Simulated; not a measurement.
**Na2S with Sr replacing Na, one structure, two calculations**

Cell: a supercell of Na2S (space group Pnma) built from a computed structure from the Materials Project (it need not be an observed phase), with the ions relaxed around the defect (PBE).

Space group Cm (No. 8); a = 14.1279, b = 8.5854, c = 10.9075 Å, β = 130.36°.

| site | Wyckoff | site symmetry | x | y | z |
| --- | --- | --- | --- | --- | --- |
| Na1 | 4b | 1 | 0.5240 | 0.2431 | 0.9327 |
| Sr | 2a | m | 0.2969 | 0.5000 | 0.8157 |
| Na4 | 2a | m | 0.3042 | 0.0000 | 0.8327 |
| Na5 | 2a | m | 0.9727 | 0.0000 | 0.6676 |
| Na6 | 2a | m | 0.9661 | 0.5000 | 0.6665 |
| Na7 | 2a | m | 0.6588 | 0.0000 | 0.4199 |
| Na8 | 2a | m | 0.1617 | 0.0000 | 0.4274 |
| Na9 | 4b | 1 | 0.4496 | 0.2463 | 0.1745 |
| Na11 | 2a | m | 0.7332 | 0.0000 | 0.0763 |
| Na12 | 2a | m | 0.2373 | 0.0000 | 0.0751 |
| Na13 | 4b | 1 | 0.5806 | 0.2587 | 0.5652 |
| Na15 | 4b | 1 | 0.7797 | 0.7518 | 0.3334 |
| S17 | 4b | 1 | 0.1936 | 0.7485 | 0.8861 |
| S19 | 4b | 1 | 0.3051 | 0.2541 | 0.6183 |
| S21 | 2a | m | 0.9422 | 0.0000 | 0.3823 |
| S22 | 2a | m | 0.4481 | 0.0000 | 0.3939 |
| S23 | 2a | m | 0.5572 | 0.0000 | 0.1133 |
| S24 | 2a | m | 0.5561 | 0.5000 | 0.1089 |

One atom of each set is listed; the run and its k-mesh use a cell of 24 atoms with edges of 9.35, 10.91, 8.27 Å.

First run. Computed with an electronic-structure code: DFT, PBE, plane waves and PAW, scalar-relativistic, 420 eV cutoff, Γ-centred 3×3×3 k-points, Fermi–Dirac smearing 0.01 eV, cell charge +1.

| site | V_zz (10²¹ V/m²) | η |
| --- | --- | --- |
| Na1 | -0.66 | 0.38 |
| Sr | 5.00 | 0.17 |
| Na6 | 0.45 | 0.33 |
| Na7 | -0.77 | 0.08 |
| Na8 | -0.58 | 0.14 |
| Na11 | -0.70 | 0.30 |
| Na12 | -0.63 | 0.24 |
| Na13 | 0.72 | 0.71 |
| S17 | -1.18 | 0.82 |
| S19 | -0.49 | 0.94 |
| S21 | 0.70 | 0.38 |
| S22 | 1.15 | 0.25 |
| S23 | -0.35 | 0.95 |
| S24 | -0.50 | 0.44 |

Second run. The same atoms and settings, except that the functional is r2SCAN and the cutoff is 500 eV.

(1) Given the first result, estimate the second.

## Answers

(1) 

```json
{"site": "Na1", "V_zz": "-0.68", "η": "0.41", "change of V_zz": "-0.02"}
{"site": "Sr", "V_zz": "5.22", "η": "0.17", "change of V_zz": "+0.22"}
{"site": "Na6", "V_zz": "0.48", "η": "0.32", "change of V_zz": "+0.03"}
{"site": "Na7", "V_zz": "-0.79", "η": "0.04", "change of V_zz": "-0.02"}
{"site": "Na8", "V_zz": "-0.60", "η": "0.18", "change of V_zz": "-0.02"}
{"site": "Na11", "V_zz": "-0.73", "η": "0.27", "change of V_zz": "-0.03"}
{"site": "Na12", "V_zz": "-0.66", "η": "0.28", "change of V_zz": "-0.03"}
{"site": "Na13", "V_zz": "0.76", "η": "0.67", "change of V_zz": "+0.04"}
{"site": "S17", "V_zz": "-1.22", "η": "0.84", "change of V_zz": "-0.04"}
{"site": "S19", "V_zz": "-0.49", "η": "0.96", "change of V_zz": "0.00"}
{"site": "S21", "V_zz": "0.78", "η": "0.31", "change of V_zz": "+0.08"}
{"site": "S22", "V_zz": "1.12", "η": "0.32", "change of V_zz": "-0.03"}
{"site": "S23", "V_zz": "0.38", "η": "0.98", "change of V_zz": "–"}
{"site": "S24", "V_zz": "-0.48", "η": "0.42", "change of V_zz": "+0.02"}
```

The largest change of V_zz along a kept axis is on Sr, from 5.00 to 5.22. In per cent, |V_zz| changes by +3 to +5 on Na, +4 on Sr, -3 to +11 on S (all sites that start above 0.5). On S23 the largest principal value lies along another axis in the second run, so the two V_zz can't be compared directly. The table leaves out 4 of the 18 sites, with |V_zz| up to 0.47; their tensors move by 0.03 at most along any direction. The statements above cover all sites.

The defect repeats with the cell of 24 atoms, so it feels its images: sites between two images don't show the values beside a lone defect, and zeros or small values of η there can come from the images' arrangement. Na and S carry a gradient in the pure host already, so the values there aren't the defect's effect alone. The relaxation keeps the site symmetry m of the start, so the impurity can move only within its mirror plane; a start off the site could end lower. A uniform background compensates the cell's charge. Without spin–orbit coupling (the program notes it for Sr) the gradients can shift by some per cent, and by up to a factor of two, as the program warns.

Cost: two timed runs behind this (inputs of 24 atoms) took 3.4 min of wall time each, on one thread of Arm Neoverse V2. Launch command: `dft run input.yaml --threads 1 --pin off --max-ram 3072MiB --backend cpu --events-out ev --progress --plain --runs-dir out`. The machines were shared, so the times are rough. The program was a development build.
